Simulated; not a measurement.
# LaSe (Fm-3m): a series of runs

The runs below take LaSe through band structure, with LDA.

All numbers are computed with an electronic-structure code; they aren't measurements. Logs are shortened: lines on timing, memory, paths and dates and some standing lists are left out, and cuts for length are marked.

**1. Starting point**

It takes space group Fm-3m (No. 225, cubic). Conventional cell: a = 6.060 Å, b = 6.060 Å, c = 6.060 Å, α = 90.00°, β = 90.00°, γ = 90.00°. La (site symmetry m-3m) is surrounded by 6 Se at 3.03 Å. Se (site symmetry m-3m) has 6 La at 3.03 Å as nearest neighbours.

**2. Band structure, LDA**

File input.yaml:

```yaml
crystal:
  lattice:
    - [0.0, 3.03, 3.03]
    - [3.03, 0.0, 3.03]
    - [3.03, 3.03, 0.0]
  atoms:
    - { symbol: La, position: [0.0, 0.0, 0.0] }
    - { symbol: Se, position: [0.5, 0.5, 0.5] }
kpoints:
  mp_grid: { grid: [6, 6, 6] }
  band_path:
    path:
      - [0.0, 0.0, 0.0]
      - [0.5, 0.0, 0.5]
      - [0.5, 0.25, 0.75]
      - [0.375, 0.375, 0.75]
      - [0.0, 0.0, 0.0]
      - [0.5, 0.5, 0.5]
      - [0.625, 0.25, 0.625]
      - [0.5, 0.25, 0.75]
    npoints: 12
scf:
  occupations: { method: fermi_dirac, width: 0.05 }
hamiltonian:
  xc: lda
  pseudopotentials: { kind: all_electron, lapw: { basis_error: 0.001 } }
output:
  forces: true
  stress: true
  eigenvalues: true
```

Potentials or basis: all-electron LAPW, scalar-relativistic.

Started as:

```
dft run input.yaml --threads 2 --pin off --max-ram 6144MiB --backend cpu --events-out ev --progress --plain --runs-dir out
```

What it wrote:

```text
Warning: RAYON_NUM_THREADS=2 ignored (pool sized by the plan → 2); use --threads N
LAPW: plane waves up to 6.718 Å⁻¹, error target 1.0e-3 eV per atom; small_component_spin mean_spin; Se in spheres of 1.483 Å, 24 of its electrons in bands, Dirac shells []; La in spheres of 1.547 Å, 29 of its electrons in bands, Dirac shells [] (how accurate: hamiltonian.pseudopotentials.lapw.basis_error, Limitations)
Engine: dft, aarch64-unknown-linux-gnu
Pseudopotentials: kind: all_electron
Pseudopotential: La, LAPW, valence charge 29, lapw/all_electron/scalar/gaussian/La, Koelling and Harmon's equation, gaussian nucleus
Pseudopotential: Se, LAPW, valence charge 24, lapw/all_electron/scalar/gaussian/Se, Koelling and Harmon's equation, gaussian nucleus
Functional definition: SPW92
  exchange = slater_x
  correlation = pw_c
Crystal: 2 atoms, lattice volume = 55.636 Å³
Basis set: ecut = 171.95341785795225 eV, 283 PW (Γ), exchange–correlation at level 2
Bands: 32, of which v1, the nominal top of the filled ones, is band 27 counted from 1 (26 counted from 0)
Symmetry: 48 space group operations
Space group: Fm-3m (ITA 225), of the structure as read, at distance tolerance 3.8e-5 Å
k-points: 16 of 216
Non-local potential: La, projectors of the file, none
Non-local potential: Se, projectors of the file, none
Initial density: superposition of atomic densities (chi_scale 0.1, normalization cell, long waves kept (reshape's long-wave potential 0.00 eV rms))
Initial wavefunctions: plane waves of lowest kinetic energy (no species holds an atomic orbital)
Functional: x = slater, c = lda
iter 1 solved again at ethr=4.82e-4 eV; its pass at ethr=1.00e-1 eV (dr2=2.55e-1 eV) is discarded
SCF iter   1: F=—  HF=-296978.601492 eV  |F-HF|=—  |Δ(HF+E_count)|=         —  Δρ=1.50e-2  dr2=2.55e-1  ethr=4.82e-4  ⟨swp⟩=2.2  Hψ=3233  notcnv=0
preconditioner: auto → none  [insulator: Δε(μ)=0.373 eV  Ē_g=11.564 eV  σ=0.050 eV  W_gap=0.56  n_scr=14 (ndim 8)  ℏωp=19.3 eV  f_vac=0.000  D(μ)=1.10/eV (n_scr^D=8)  ε∞_Penn≈3.8]
iter 2 solved again at ethr=2.21e-5 eV; its pass at ethr=4.82e-4 eV (dr2=1.17e-2 eV) is discarded
SCF iter   2: F=—  HF=-296978.512303 eV  |F-HF|=—  |Δ(HF+E_count)|=   8.92e-2  Δρ=3.73e-3  dr2=1.17e-2  ethr=2.21e-5  ⟨swp⟩=2.0  Hψ=2724  notcnv=0
SCF iter   3: F=—  HF=-296978.507968 eV  |F-HF|=—  |Δ(HF+E_count)|=   4.33e-3  Δρ=2.20e-3  dr2=5.67e-3  ethr=2.21e-5  ⟨swp⟩=2.7  Hψ=1631  notcnv=0
SCF iter   4: F=—  HF=-296978.506581 eV  |F-HF|=—  |Δ(HF+E_count)|=   1.39e-3  Δρ=4.40e-4  dr2=1.36e-4  ethr=1.07e-5  ⟨swp⟩=2.2  Hψ=1590  notcnv=0
SCF iter   5: F=—  HF=-296978.506386 eV  |F-HF|=—  |Δ(HF+E_count)|=   1.95e-4  Δρ=7.08e-5  dr2=2.71e-6  ethr=2.56e-7  ⟨swp⟩=3.0  Hψ=1620  notcnv=0
SCF iter   6: F=—  HF=-296978.506386 eV  |F-HF|=—  |Δ(HF+E_count)|=   5.29e-7  Δρ=2.47e-5  dr2=1.71e-7  ethr=5.11e-9  ⟨swp⟩=2.6  Hψ=1597  notcnv=0
SCF iter   7: F=-296978.506386 eV  HF=-296978.506386 eV  |F-HF|=2.68e-9  |Δ(HF+E_count)|=   3.80e-8  Δρ=3.86e-6  dr2=3.90e-9  ethr=3.23e-10  ⟨swp⟩=3.0  Hψ=1634  notcnv=0
SCF 1 converged in 7 iterations: F = -296978.506386 eV  dr2 = 3.90e-9
NSCF: frozen V_eff on 85 k-points
SCF converged after 7 iterations
Free energy (F): -296978.506386 eV
Harris-Foulkes:  -296978.506386 eV  (|F-HF|=2.68e-9)
Internal energy: -296978.498435 eV  (E = F + TS)
E sigma→0 (E₀):  -296978.502410 eV
Entropy (-TS):   -0.007951 eV (-3.975 meV/atom)
Fermi energy:    14.243658 eV
--- Per-component energies (eV) ---
  E_band       = -3905.880767
  E_kinetic    = 314161.835937
  E_xc         = -7685.563042
  E_electrostatic = -603454.771330  (all electrons and nuclei)
  E_smearing   = -0.007951  (= −TS)
  E_closure    = 0.000000  (closes the sum)
  E_atoms      = -296964.693178  (free atoms, spherical and without spin; not in F)
  Σ components = -296978.506386   (vs F -296978.506386, Δ=0.00e0)
  Basis errors (estimates in eV, not in F): energy 3.7e-4 per atom: plane waves 3.5e-4 (2.0e-4 summed), levels above the bands 3.1e-13, relativity 3.8e-9, radial functions 1.9e-5, core shells 2.1e-11; eigenvalues (radial functions only) 1.4e-6; not estimated: angular momenta, meshes, grids; target (lapw.basis_error) 1.0e-3; muffin-tin radii Se 1.483 Å, La 1.547 Å
--- Forces (eV/Å), atoms counted from 1 ---
  atom   1  La    -0.00000000    -0.00000000     0.00000000
  atom   2  Se     0.00000000     0.00000000     0.00000000
  max |Σ_I F_I| component: 4.40e-30 eV/Å
--- Stress (GPa, compression-positive) ---
       -3.155095      -0.000000       0.000000
       -0.000000      -3.155095      -0.000000
        0.000000      -0.000000      -3.155095
  P = ⅓ Tr σ = -3.1551 GPa (-31.551 kbar)
--- Band table (eV; the first three rows and the last of 16) ---
  k-point 0: bands = ["-244.8532", "-193.5802", "-178.7264", "-178.7264", "-178.7264", "-133.6175", "-133.6175", "-133.6175", "-83.1061", "-83.1061", "-83.1061", "-83.1040", "-83.1040", "-34.3852", "-34.3852", "-34.3755", "-34.3755", "-34.3755", "-19.0785", "-2.6100", "-2.6100", "-2.6100", "0.0046", "11.2565", "11.2565", "11.2565", "14.2722", "14.2722", "14.2722", "15.1854", "15.1854", "15.1896"]
  k-point 1: bands = ["-244.8532", "-193.5802", "-178.7264", "-178.7264", "-178.7264", "-133.6175", "-133.6175", "-133.6175", "-83.1061", "-83.1061", "-83.1061", "-83.1040", "-83.1040", "-34.3852", "-34.3852", "-34.3755", "-34.3755", "-34.3755", "-19.0659", "-2.9249", "-2.6192", "-2.6192", "0.3968", "10.3193", "10.7343", "10.7343", "14.2325", "14.6155", "14.6155", "15.5271", "15.5271", "15.5539"]
  k-point 2: bands = ["-244.8532", "-193.5802", "-178.7264", "-178.7264", "-178.7264", "-133.6175", "-133.6175", "-133.6175", "-83.1061", "-83.1061", "-83.1061", "-83.1040", "-83.1040", "-34.3852", "-34.3852", "-34.3755", "-34.3755", "-34.3755", "-19.0405", "-3.4033", "-2.6373", "-2.6373", "1.0462", "9.0614", "10.0079", "10.0079", "14.6101", "15.2243", "15.2243", "15.6665", "15.6665", "15.7529"]
  k-point 15: bands = ["-244.8532", "-193.5802", "-178.7264", "-178.7264", "-178.7264", "-133.6175", "-133.6175", "-133.6175", "-83.1061", "-83.1061", "-83.1061", "-83.1040", "-83.1040", "-34.3853", "-34.3852", "-34.3755", "-34.3754", "-34.3754", "-19.0115", "-3.0546", "-2.9596", "-2.8977", "0.5143", "9.9904", "10.4632", "10.6360", "13.6525", "15.2361", "15.5699", "15.6214", "15.6503", "15.7819"]
```

bands.tsv:

```text
# k_distance	band_0	band_1	band_2	band_3	band_4	band_5	band_6	band_7	band_8	band_9	band_10	band_11	band_12	band_13	band_14	band_15	band_16	band_17	band_18	band_19	band_20	band_21	band_22	band_23	band_24	band_25	band_26	band_27	band_28	band_29	band_30	band_31
[... 97 lines left out ...]
4.920963	-259.096886	-207.823879	-192.970074	-192.970074	-192.970074	-147.861187	-147.861187	-147.861187	-97.349719	-97.349719	-97.349716	-97.347616	-97.347613	-48.628964	-48.628836	-48.619123	-48.619123	-48.619030	-33.255090	-17.246191	-17.220505	-17.220505	-13.613663	-4.555290	-3.747163	-3.747163	0.348613	0.348613	1.352219	1.352219	1.417042	1.523688
```

Run time: 6.4 s. Hardware: 2 threads of Arm Neoverse V2, shared host; peak memory 0.26 GiB.

Results:

```
Free energy             : -296978.5064 eV
Pressure                : -3.2 GPa
Band gap along the path : none (metal or under the smearing width)
```

Levels at the corners of the path, in eV from the Fermi level:
```tsv
point	band 25	band 26	band 27	band 28	band 29	band 30
Γ	-2.99	-2.99	0.03	0.03	0.03	0.94
X	-3.16	-3.16	-1.86	1.30	1.30	1.40
W	-3.75	-3.75	0.35	0.35	1.35	1.35
K	-3.85	-3.80	-0.55	1.14	1.22	1.36
Γ	-2.99	-2.99	0.03	0.03	0.03	0.94
L	-4.52	-4.52	0.82	1.16	1.16	1.45
U	-3.85	-3.80	-0.55	1.14	1.22	1.36
W	-3.75	-3.75	0.35	0.35	1.35	1.35
```

Caveat: the k mesh is thin for a metal, which can move the energy by tens of meV per atom; spin-orbit coupling is left out, which moves the levels of the heavy elements.

**3. Band structure, LDA, spin-orbit coupling, no magnetisation**

Edit input.yaml of step 2 so:

```diff
@@ -26,2 +26,5 @@
   pseudopotentials: { kind: all_electron, lapw: { basis_error: 0.001 } }
+magnetization:
+  noncollinear: true
+  spin_orbit: true
 output:
```

Potentials or basis: all-electron LAPW, relativistic spinors.

Started as:

```
dft run input.yaml --threads 2 --pin off --max-ram 6144MiB --backend cpu --events-out ev --progress --plain --runs-dir out
```

Wall time 49 s (2 threads of Arm Neoverse V2, shared host); peak memory 0.45 GiB.

The run converged. Its results:

| Item | Value |
| --- | --- |
| Free energy | -297097.6151 eV |
| Pressure | -3.2 GPa |
| Band gap along the path | none (metal or under the smearing width) |

Levels at the corners of the path, in eV from the Fermi level:
```csv
point,band 50,band 51,band 52,band 53,band 54,band 55,band 56,band 57,band 58,band 59
Γ,-2.84,-2.84,-2.84,-0.01,-0.01,-0.01,-0.01,0.09,0.09,0.95
X,-3.37,-2.97,-2.97,-1.86,-1.86,1.24,1.24,1.26,1.26,1.50
W,-3.79,-3.70,-3.70,0.34,0.34,0.37,0.37,1.26,1.26,1.44
K,-3.83,-3.80,-3.80,-0.54,-0.54,1.12,1.12,1.19,1.19,1.42
Γ,-2.84,-2.84,-2.84,-0.01,-0.01,-0.01,-0.01,0.09,0.09,0.95
L,-4.60,-4.44,-4.44,0.83,0.83,1.14,1.14,1.17,1.17,1.48
U,-3.83,-3.80,-3.80,-0.54,-0.54,1.12,1.12,1.19,1.19,1.42
W,-3.79,-3.70,-3.70,0.34,0.34,0.37,0.37,1.26,1.26,1.44
```

Caveat: the k mesh is thin for a metal, which can move the energy by tens of meV per atom.
